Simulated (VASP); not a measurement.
# W2C (P-3m1) in VASP: a series of runs, part 2 of 2

VASP 6.6.1. Earlier steps stand in the parts before.

### Step 3. Optical spectrum, r2SCAN+D4, spin-orbit coupling, no magnetisation

INCAR

```
ALGO = Normal ; CSHIFT = 0.1
EDIFF = 1E-7 ; ENCUT = 520
GGA_COMPAT = F ; ISIF = 2
ISMEAR = -5 ; IVDW = 13
LASPH = T ; LCHARG = F
LMAXMIX = 4 ; LMIXTAU = T
LNONCOLLINEAR = T ; LOPTICS = T
LORBIT = 11 ; LREAL = On
LSORBIT = T ; LWAVE = F
MAGMOM = 0 0 0 0 0 0 0 0 0 ; METAGGA = R2SCAN
NBANDS = 96 ; NEDOS = 2000
NELM = 80 ; PREC = Accurate
SIGMA = 0.05 ; VDW_A1 = 0.51559235
VDW_A2 = 5.77342911 ; VDW_S6 = 1.0
VDW_S8 = 0.6018749
```

KPOINTS

```
k-points
0
Gamma
  7 7 5
```

POSCAR

```
W2C
1.0
    3.0700456420      0.0000000000      0.0000000000
   -1.5350228210      2.6587375167      0.0000000000
    0.0000000000      0.0000000000      4.6784280000
W C
2 1
Direct
    0.6666666667      0.3333333333      0.2536690000
    0.3333333333      0.6666666667      0.7463310000
    0.0000000000      0.0000000000      0.0000000000
```

Potentials or basis: VASP PAW PBE potentials, release 64 (W_sv, C).

Run with:

```console
cat potpaw_PBE.64/W_sv/POTCAR potpaw_PBE.64/C/POTCAR > POTCAR
mpirun -np 1 vasp_ncl > vasp.out
```

OUTCAR:

```text
EDIFF = 1E-7
   ENCUT = 520
   ISIF = 2
   ISMEAR = -5
   IVDW = 13
   LASPH = T
   LNONCOLLINEAR = T
   LORBIT = 11
   LREAL = On
   LSORBIT = T
   METAGGA = R2SCAN
   NELM = 80
   PREC = Accurate

 ion  position               nearest neighbor table
   1  0.667  0.333  0.254-   3 2.13   3 2.13   3 2.13   2 2.91   2 2.91   2 2.91   2 2.96   2 2.96
                             2 2.96
   2  0.333  0.667  0.746-   3 2.13   3 2.13   3 2.13   1 2.91   1 2.91   1 2.91   1 2.96   1 2.96
                             1 2.96
   3  0.000  0.000  0.000-   1 2.13   2 2.13   2 2.13   1 2.13   1 2.13   2 2.13

  LATTYP: Found a hexagonal cell.
 ALAT       =     3.0700456420
 C/A-ratio  =     1.5238952594

  Lattice vectors:

 A1 = (   3.0700456420,   0.0000000000,   0.0000000000)
 A2 = (  -1.5350228210,   2.6587375167,   0.0000000000)
 A3 = (   0.0000000000,   0.0000000000,   4.6784280000)

Analysis of symmetry for initial positions (statically):
=====================================================================
 Subroutine PRICEL returns:
 Original cell was already a primitive cell.

 Routine SETGRP: Setting up the symmetry group for a
 hexagonal supercell.
[... 1380 lines left out ...]
    -0.0260651    -0.0071206     0.0000000    -0.0071206     0.0000000
 l=   3
     0.0000000     0.0000000     0.0000000     0.0000000     0.0000000     0.0000000     0.0000000
     0.0000000     0.0000000     0.0000000     0.0000000     0.0000000     0.0000000     0.0000000
     0.0000000     0.0000000     0.0000000     0.0000000     0.0000000     0.0000000     0.0000000
     0.0000000     0.0000000     0.0000000     0.0000000     0.0000000     0.0000000     0.0000000
[... 29 lines left out ...]
 l=   2
     0.0000000     0.0000000     0.0000000     0.0000000     0.0000000
     0.0000000     0.0000000     0.0000000     0.0000000     0.0000000
     0.0000000     0.0000000     0.0000000     0.0000000     0.0000000
     0.0000000     0.0000000     0.0000000     0.0000000     0.0000000
     0.0000000     0.0000000     0.0000000     0.0000000     0.0000000
 l=   3
     0.0000000     0.0000000     0.0000000     0.0000000     0.0000000     0.0000000     0.0000000
     0.0000000     0.0000000     0.0000000     0.0000000     0.0000000     0.0000000     0.0000000
     0.0000000     0.0000000     0.0000000     0.0000000     0.0000000     0.0000000     0.0000000
     0.0000000     0.0000000     0.0000000     0.0000000     0.0000000     0.0000000     0.0000000
     0.0000000     0.0000000     0.0000000     0.0000000     0.0000000     0.0000000     0.0000000
     0.0000000     0.0000000     0.0000000     0.0000000     0.0000000     0.0000000     0.0000000
     0.0000000     0.0000000     0.0000000     0.0000000     0.0000000     0.0000000     0.0000000

 total charge

# of ion       s       p       d       tot
------------------------------------------
    1        2.336   6.263   2.697  11.295
    2        2.336   6.263   2.697  11.295
    3        0.884   1.618   0.000   2.502
--------------------------------------------------
tot          5.555  14.144   5.394  25.093

 magnetization (x)

# of ion       s       p       d       tot
------------------------------------------
    1        0.000   0.000  -0.000  -0.000
    2        0.000   0.000  -0.000  -0.000
    3        0.000   0.000   0.000   0.000
--------------------------------------------------
tot          0.000   0.000  -0.000  -0.000

 magnetization (y)

# of ion       s       p       d       tot
------------------------------------------
    1        0.000   0.000   0.000   0.000
    2        0.000   0.000   0.000   0.000
    3        0.000   0.000   0.000   0.000
--------------------------------------------------
tot          0.000   0.000   0.000   0.000

 magnetization (z)

# of ion       s       p       d       tot
------------------------------------------
    1        0.000   0.000   0.000   0.000
    2        0.000   0.000   0.000   0.000
    3        0.000  -0.000   0.000  -0.000
--------------------------------------------------
tot          0.000  -0.000   0.000  -0.000
```

OSZICAR:

```text
N       E                     dE             d eps       ncg     rms          rms(c)
DAV:   1     0.342041366580E+03    0.34204E+03   -0.12760E+04  6144   0.802E+02
DAV:   2    -0.876198260640E+02   -0.42966E+03   -0.39977E+03  6192   0.300E+02
DAV:   3    -0.118831809448E+03   -0.31212E+02   -0.30260E+02  7048   0.867E+01
[... 13 lines left out ...]
DAV:  17    -0.107187247597E+03   -0.56481E-06   -0.19023E-07  6512   0.210E-03    0.551E-04
DAV:  18    -0.107187247733E+03   -0.13600E-06   -0.14115E-08  4712   0.576E-04    0.303E-04
DAV:  19    -0.107187247566E+03    0.16630E-06   -0.85413E-09  4344   0.444E-04    0.672E-05
DAV:  20    -0.107187247714E+03   -0.14823E-06   -0.10496E-09  3608   0.161E-04    0.637E-05
DAV:  21    -0.107187247684E+03    0.30189E-07   -0.20356E-10  3528   0.720E-05
   1 F= -.10771444E+03 E0= -.10771444E+03  d E =0.000000E+00  mag=    -0.0000    -0.0000     0.0000
```

It took 24 min on 1 thread of AMD EPYC 9R45 (Zen 5), shared host; peak memory 0.34 GiB.

These settings aren't checked as converged (typed here: LREAL = On): the numbers below hold their error.

What came out:

| Item | Value |
| --- | --- |
| Free energy | -107.7144 eV |
| Pressure | -50.2 GPa |
| Largest force | 9.148 eV/Å |
| Valence electrons inside the program's atomic spheres | W 11.29; C 2.50 |
| Dispersion energy per atom | -0.176 eV |

Caveat: the pressure on the cell as given is tens of GPa; the PAW data sets were made with another functional, which shifts forces and pressure a little.
